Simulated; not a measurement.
# KCeS2 (R-3m) in the unnamed code: settings compared

One crystal, KCeS2, is run at these levels: PBE, LDA+U; tasks: single point, equation of state, relaxation of cell and atoms.

All numbers are computed with the unnamed code; they aren't measurements. Logs are shortened: lines on timing, memory, paths and dates and some standing lists are left out, and cuts for length are marked.

### Step 1. Starting point

The structure is trigonal, space group R-3m (No. 166). The conventional cell has a = 4.236 Å, b = 4.236 Å, c = 21.975 Å, α = 90.00°, β = 90.00°, γ = 120.00°. Around Ce (site symmetry -3m) lie 6 S at 2.88 Å. K (site symmetry -3m) is surrounded by 6 S at 3.25 Å. S (site symmetry 3m) has 3 Ce at 2.88 Å and 3 K at 3.25 Å as nearest neighbours.

The cell is a database's computed one.

### Step 2. Single point, PBE, collinear spin, ferromagnetic start, 26.75 Å³/atom (volume scaled by 0.94)

File input.yaml:

```yaml
crystal:
  lattice:
    - [2.0746837223, 1.1978192056, 7.1755432544]
    - [-2.0746837223, 1.1978192056, 7.1755432544]
    - [0.0, -2.3956384112, 7.1755432544]
  atoms:
    - { symbol: Ce, position: [0.0, 0.0, 0.0], spin: 1.0 }
    - { symbol: K, position: [0.5, 0.5, 0.5] }
    - { symbol: S, position: [0.73611808, 0.73611808, 0.73611808] }
    - { symbol: S, position: [0.26388192, 0.26388192, 0.26388192] }
hamiltonian:
  xc: pbe
  pseudopotentials: { kind: paw, source: jth }
magnetization:
  spin_polarized: true
kpoints:
  mp_grid: { grid: [7, 7, 7] }
scf:
  occupations: { method: fermi_dirac, width: 0.05 }
output:
  forces: true
  stress: true
  eigenvalues: true
```

Potentials or basis: JTH PAW.

On the command line:

```console
dft run input.yaml --threads 2 --pin off --max-ram 5120MiB --backend cpu --events-out ev --progress --plain --runs-dir out
```

The program printed:

```text
Warning: the checks of this Ce dataset prove no rule for summing its radial tables, as where they were carried onto another mesh than they were made on, and Gregory's rule is taken, under which a leading mesh point left out moves its sums only by what lay on the interval it spanned. That does not make them correct, and they differ from Quantum ESPRESSO's on this file; a re-export a fraction of a mesh step off can move them. hamiltonian.pseudopotentials.radial_quadrature: simpson_from_first_knot sums it by `pw.x`'s rule; on a PAW file no value gives `pw.x`'s numbers. What more to know: hamiltonian.pseudopotentials.radial_quadrature, in the input reference
Warning: the checks of this K dataset prove no rule for summing its radial tables, as where they were carried onto another mesh than they were made on, and Gregory's rule is taken, under which a leading mesh point left out moves its sums only by what lay on the interval it spanned. That does not make them correct, and they differ from Quantum ESPRESSO's on this file; a re-export a fraction of a mesh step off can move them. hamiltonian.pseudopotentials.radial_quadrature: simpson_from_first_knot sums it by `pw.x`'s rule; on a PAW file no value gives `pw.x`'s numbers. What more to know: hamiltonian.pseudopotentials.radial_quadrature, in the input reference
Warning: the checks of this S dataset prove no rule for summing its radial tables, as where they were carried onto another mesh than they were made on, and Gregory's rule is taken, under which a leading mesh point left out moves its sums only by what lay on the interval it spanned. That does not make them correct, and they differ from Quantum ESPRESSO's on this file; a re-export a fraction of a mesh step off can move them. hamiltonian.pseudopotentials.radial_quadrature: simpson_from_first_knot sums it by `pw.x`'s rule; on a PAW file no value gives `pw.x`'s numbers. What more to know: hamiltonian.pseudopotentials.radial_quadrature, in the input reference
Warning: RAYON_NUM_THREADS=2 ignored (pool sized by the plan → 2); use --threads N
basis.fft_grid_basis auto: the FFT boxes are laid along the combinations [[1, 0, -1], [0, 1, -1], [0, 0, 1]] of the cell's own vectors, 4.149, 4.149 and 7.565 Å long. The dense box has 40×40×72 points. Along the cell's own vectors, as sized, it would have 72×72×72, 3.24 times as many. Of the 12 symmetry operations that the crystal satisfies within crystal.symmetry.tolerance (time reversal apart; of a slab, those that keep its plane) the dense box along the cell's own vectors carries 12, and the one as laid loses 8 of those. basis.fft_grid_basis: typed keeps the cell's own vectors: state it where this run's energies or levels are differenced outside the engine with another run's, or held beside a run that keeps those vectors.
band count auto-derived: 26 (N_el = 33.0; filled up to band 17; 21 by the electrons, moments and atoms)
Engine: dft, aarch64-unknown-linux-gnu
Pseudopotentials: kind: paw
Pseudopotential: Ce, paw, valence charge 12, recommended cutoff 660 eV (normal), Ce.paw
Pseudopotential: K, paw, valence charge 9, recommended cutoff 690 eV (normal), K.paw
Pseudopotential: S, paw, valence charge 6, recommended cutoff 780 eV (normal), S.paw
Functional definition: PBE
  parameter kappa = 0.804
  parameter beta = 0.06672455060314922
  exchange = pbe_x(kappa = kappa, mu = beta*pi^2/3)
  correlation = pbe_c(beta = beta)
Crystal: 4 atoms, lattice volume = 106.991 Å³
Basis set: ecut = 780 eV, 5313 PW (Γ), FFT grids on a1−a3, a2−a3, a3, exchange–correlation on 80×80×144 points (8 copies of the dense FFT grid, shifted against one another)
Bands: 26, of which v1, the nominal top of the filled ones, is band 17 counted from 1 (16 counted from 0)
Symmetry: 12 space group operations
Space group: R-3m (ITA 166), of the structure as read, at distance tolerance 4.7e-5 Å
Magnetic group: BNS 166.97 (UNI 1327), of the structure as read, at distance tolerance 4.7e-5 Å
k-points: 44 of 343
Non-local potential: Ce, projectors of the file, l = 0: 2, l = 1: 2, l = 2: 2, l = 3: 2
Non-local potential: K, projectors of the file, l = 0: 2, l = 1: 2, l = 2: 1
Non-local potential: S, projectors of the file, l = 0: 2, l = 1: 2
PAW form: soft (Blöchl's): semilocal exchange-correlation on the pseudo side does not see the compensation charge
PAW one-centre angular grid: Ce, 590 points (default); XC on 64 Gauss nodes
PAW one-centre angular grid: K, 110 points (default); XC on 64 Gauss nodes
PAW one-centre angular grid: S, 110 points (default); XC on 64 Gauss nodes
Initial density: superposition of atomic densities (chi_scale 0.1, normalization cell, long waves kept (reshape's long-wave potential 0.06 eV rms))
Starting moments: Σ|m| = 1 μB on 1 of 4 sites
Initial wavefunctions: pseudopotential atomic-orbital guess
Functional: x = pbe(κ = 0.804, μ = 0.2195149727645171), c = pbe(β = 0.06672455060314922)
SCF iter   1: F=—  HF=-9907.411463 eV  |F-HF|=—  |Δ(HF+E_count)|=         —  Δρ=2.31e-2 (↑2.21e-2 ↓2.31e-2)  dr2=2.42e0  dr2_m=7.46e-3  M=0.991 μB ∫|m|=1.048 μB  β_m=0.30  ethr=3.10e-3  ⟨swp⟩=11.9  Hψ=17790  notcnv=0
Mixer restart at iter 1: flushing history
preconditioner: auto → Kerker (q_TF=auto, 2.243 Å⁻¹)  [metal: Δε(μ)=0.002 eV  Ē_g=8.880 eV  σ=0.050 eV  W_gap=0.01  n_scr=22 (ndim 8)  ℏωp=17.2 eV  f_vac=0.001  D(μ)=10.29/eV (n_scr^D=128)]
spin=Collinear: Kerker preconditioning applied to the charge; magnetization (m = ρ↑ − ρ↓) channel mixes plain (no charge-response kernel on spin).
SCF iter   2: F=—  HF=-9907.182584 eV  |F-HF|=—  |Δ(HF+E_count)|=   2.29e-1  Δρ=1.65e-2 (↑1.59e-2 ↓1.65e-2)  dr2=1.17e0  dr2_m=4.10e-3  M=0.997 μB ∫|m|=1.058 μB  β_m=0.63  ethr=3.10e-3  ⟨swp⟩=3.2  Hψ=4364  notcnv=0  defer=1
SCF iter   3: F=—  HF=-9906.945208 eV  |F-HF|=—  |Δ(HF+E_count)|=   2.37e-1  Δρ=3.74e-3 (↑3.74e-3 ↓3.55e-3)  dr2=6.88e-2  dr2_m=4.42e-4  M=1.000 μB ∫|m|=1.079 μB  β_m=0.81  ethr=3.10e-3  ⟨swp⟩=4.0  Hψ=5680  notcnv=0
SCF iter   4: F=—  HF=-9906.999284 eV  |F-HF|=—  |Δ(HF+E_count)|=         —  Δρ=5.29e-3 (↑5.29e-3 ↓1.38e-3)  dr2=1.55e-2  dr2_m=6.47e-3  M=0.999 μB ∫|m|=1.085 μB  β_m=1.00  ethr=2.08e-4  ⟨swp⟩=3.9  Hψ=5897  notcnv=0
Mixer restart at iter 4: flushing history
SCF iter   5: F=—  HF=-9906.978120 eV  |F-HF|=—  |Δ(HF+E_count)|=   2.12e-2  Δρ=9.23e-4 (↑9.23e-4 ↓5.09e-4)  dr2=2.31e-3  dr2_m=2.25e-4  M=1.000 μB ∫|m|=1.084 μB  β_m=0.81  ethr=1.52e-4  ⟨swp⟩=3.2  Hψ=3913  notcnv=0
SCF iter   6: F=—  HF=-9906.979828 eV  |F-HF|=—  |Δ(HF+E_count)|=   1.71e-3  Δρ=5.74e-4 (↑5.74e-4 ↓2.93e-4)  dr2=1.09e-3  dr2_m=7.96e-5  M=1.000 μB ∫|m|=1.082 μB  β_m=0.75  ethr=7.01e-6  ⟨swp⟩=2.2  Hψ=4193  notcnv=0
SCF iter   7: F=—  HF=-9906.981005 eV  |F-HF|=—  |Δ(HF+E_count)|=   1.18e-3  Δρ=2.87e-4 (↑2.87e-4 ↓1.29e-4)  dr2=3.45e-4  dr2_m=1.70e-5  M=0.999 μB ∫|m|=1.081 μB  β_m=0.92  ethr=3.31e-6  ⟨swp⟩=2.7  Hψ=3853  notcnv=0
SCF iter   8: F=—  HF=-9906.981275 eV  |F-HF|=—  |Δ(HF+E_count)|=   2.70e-4  Δρ=7.60e-5 (↑7.60e-5 ↓7.10e-5)  dr2=3.51e-5  dr2_m=1.02e-6  M=0.999 μB ∫|m|=1.080 μB  β_m=0.96  ethr=1.04e-6  ⟨swp⟩=2.1  Hψ=4466  notcnv=0  defer=1
SCF iter   9: F=—  HF=-9906.981301 eV  |F-HF|=—  |Δ(HF+E_count)|=   2.66e-5  Δρ=2.72e-5 (↑2.72e-5 ↓2.26e-5)  dr2=6.37e-6  dr2_m=8.74e-8  M=0.999 μB ∫|m|=1.080 μB  β_m=0.98  ethr=1.06e-7  ⟨swp⟩=3.0  Hψ=4259  notcnv=0
SCF iter  10: F=—  HF=-9906.981302 eV  |F-HF|=—  |Δ(HF+E_count)|=   9.95e-7  Δρ=8.57e-6 (↑8.57e-6 ↓8.02e-6)  dr2=6.12e-7  dr2_m=5.36e-9  M=0.999 μB ∫|m|=1.080 μB  β_m=0.99  ethr=1.93e-8  ⟨swp⟩=2.7  Hψ=3689  notcnv=0
SCF iter  11: F=-9906.981303 eV  HF=-9906.981303 eV  |F-HF|=1.22e-8  |Δ(HF+E_count)|=   2.24e-7  Δρ=3.02e-6 (↑3.02e-6 ↓2.34e-6)  dr2=4.47e-8  dr2_m=6.02e-10  M=0.999 μB ∫|m|=1.080 μB  ethr=3.03e-10  ⟨swp⟩=7.2  Hψ=15025  notcnv=0
SCF 1 converged in 11 iterations: F = -9906.981303 eV  dr2 = 4.47e-8
SCF converged after 11 iterations
Magnetization: 0.9995 μB (16.9997 up, 16.0003 down)
Absolute magnetization: 1.0792 μB (∫|ρ↑−ρ↓|, with the PAW one-centre terms)
Spin contamination: 0.0035 ħ² per cell (⟨S²⟩ above its minimum at these occupations)
Per-site moments (μB) at R_I (Å): [(0.9197247518362199, 1.1648486142398802), (0.0011817805176368326, 1.3121486154326854), (-0.01721733310554858, 1.1648486142398802), (-0.017217333105548516, 1.1648486142398802)]
Free energy (F): -9906.981303 eV
Harris-Foulkes:  -9906.981303 eV  (|F-HF|=1.22e-8)
Internal energy: -9906.948278 eV  (E = F + TS)
E sigma→0 (E₀):  -9906.964790 eV
Entropy (-TS):   -0.033025 eV (-8.256 meV/atom)
Fermi energy:    8.397593 eV
--- Per-component energies (eV) ---
  E_band       = -142.791570
  E_kinetic    = 735.015489
  E_local      = -1677.068071  (includes V_loc(G=0)·N_el)
  E_nonlocal   = 497.391957
  E_hartree    = 462.193003
  E_xc         = -479.088875
  E_vxc        = -549.102426  (∫ρ·V_xc dr)
  E_paw        = -7534.278545  (= ΣΔE_a)
  E_vpaw       = -73.412563  (= ΣTr[D̂ρ^β])
  E_aug_tail   = 0.000438  (compensation charges beyond the density's cutoff)
  E_ewald      = -1911.113674
  E_smearing   = -0.033025  (= −TS)
  E_closure    = 0.000000  (closes the sum)
  Σ components = -9906.981303   (vs F -9906.981303, Δ=0.00e0)
--- Forces (eV/Å), atoms counted from 1 ---
  atom   1  Ce     0.00000000     0.00000000     0.00000000
  atom   2  K     -0.00000000     0.00000000    -0.00000000
  atom   3  S      0.00000000     0.00000000     0.23799396
  atom   4  S     -0.00000000    -0.00000000    -0.23799396
  max |Σ_I F_I| component: 1.82e-31 eV/Å
--- Stress (GPa, compression-positive) ---
        3.425166       0.000000      -0.000000
        0.000000       3.425166      -0.000000
        0.000000       0.000000       3.324202
  P = ⅓ Tr σ = 3.3915 GPa (33.915 kbar)
--- Band table (eV; the first three rows and the last of 88) ---
  k-point 0 ↑: bands = ["-26.7022", "-22.5737", "-9.8825", "-9.4017", "-9.4017", "-6.2042", "-6.0373", "-6.0373", "-4.9032", "-3.7379", "3.4794", "4.3761", "4.3761", "5.6102", "5.8252", "5.8252", "8.1981", "8.9077", "8.9077", "9.0183", "9.1097", "9.1097", "9.1675", "9.6819", "9.6819", "10.1854"]
  k-point 1 ↑: bands = ["-26.6951", "-22.5708", "-9.8375", "-9.5505", "-9.4243", "-6.1896", "-6.1024", "-6.0464", "-4.6770", "-3.8767", "3.7074", "4.3460", "4.4694", "5.2975", "5.6992", "5.7109", "8.1970", "8.7980", "8.8446", "8.8831", "8.9164", "9.0379", "9.0587", "9.6545", "10.2385", "10.4552"]
  k-point 2 ↑: bands = ["-26.6792", "-22.5642", "-9.8664", "-9.7142", "-9.4744", "-6.2350", "-6.1385", "-6.0666", "-4.3630", "-4.0416", "3.9876", "4.3442", "4.6215", "4.7279", "5.5521", "5.6613", "8.2311", "8.6008", "8.6879", "8.7426", "8.8799", "8.9682", "9.0617", "9.3404", "11.0818", "11.1437"]
  k-point 43 ↓: bands = ["-26.2502", "-22.5701", "-9.5032", "-9.2157", "-9.0769", "-6.2579", "-6.0907", "-6.0453", "-4.4482", "-4.0260", "4.0554", "4.1854", "4.5175", "5.3546", "5.4750", "5.6981", "9.1151", "9.1817", "9.1852", "9.2711", "9.4282", "9.5050", "9.5938", "9.9633", "10.5253", "10.8036"]
```

Wall time 24 s (2 threads of Arm Neoverse V1, shared host); peak memory 0.81 GiB.

Results:

* Free energy: -9906.9813 eV
* Pressure: 3.4 GPa
* Net moment: 1.00 μB per cell
* Absolute moment: 1.08 μB per cell
* Site moments: Ce +0.92; K +0.00; S -0.02 μB

Caveat: the magnetic or orbital state may not be the lowest; spin-orbit coupling is left out, which moves the levels of the heavy elements; without U or exact exchange the f levels are misplaced, which can close gaps and shift moments and volumes.

(Continued in part 2 of 2.)
